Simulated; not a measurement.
# CsCaF3 under changes of volume

One of the cells (18.476 Å³/atom); the others are scaled copies at fixed shape and fractional positions:

```
CELL_PARAMETERS angstrom
4.52053 0.00000 0.00000
0.00000 4.52053 0.00000
0.00000 0.00000 4.52053
ATOMIC_POSITIONS crystal
Cs 0.00000 0.00000 0.00000
Ca 0.50000 0.50000 0.50000
F 0.50000 0.50000 0.00000
F 0.50000 0.00000 0.50000
F 0.00000 0.50000 0.50000
```

The cell comes from a database or a generator and needn't be the stable form of this composition.

```yaml
Program: an electronic-structure code
Functional: PBEsol
Potentials_or_basis: all-electron LAPW, scalar-relativistic
Cutoff: 283 eV (chosen from the basis error)
Basis_error_allowed: 0.001 eV/atom
k_mesh: 6 × 6 × 6
Occupations: fermi-dirac, width 0.05 eV
Spin: no spin polarisation
```

```csv
volume (Å³/atom),energy over the lowest point (meV/atom),pressure (GPa),gap on the mesh (eV)
17.367,5.97,2.6,7.36
17.737,?,?,?
18.106,0.00,0.1,7.10
18.476,0.97,-0.9,6.97
18.845,4.19,-1.8,6.85
19.215,9.41,-2.7,6.73
19.584,16.41,-3.4,6.62
```

Task: What does the run at 17.737 Å³/atom give?

Result: Energy over the lowest point 1.56 meV/atom; pressure 1.3 GPa; gap on the mesh 7.24 eV.

Worked out: A Birch-Murnaghan fit of order 3 (a polynomial in V^(-2/3)) to the other rows has its minimum at 18.14 Å³/atom with B0 = V·E''(V) = 53 GPa and B' = 4.7. It gives 1.56 meV/atom at 17.737 Å³/atom, against the run's 1.56, and -dE/dV = 1.3 GPa, against 1.3. A straight line through the other rows of the gap, of slope -6.18 eV per unit of ln V, gives 7.23 eV, against the run's 7.24.

Energies are extrapolated to zero smearing.

Caveats: spin-orbit coupling is left out, which moves the levels of the heavy elements.

A mesh can miss the band edges.

Cost: 7 timed runs behind this (PBEsol single point; inputs of 5 atoms) needed 8 to 8.9 s of wall time each (median 8.4 s), on 4 threads of Arm Neoverse V1. Launch command: `dft run input.yaml --threads 4 --pin off --max-ram 12288MiB --backend cpu --events-out ev --progress --plain --runs-dir out`. The hosts were shared, and the program was a development build.
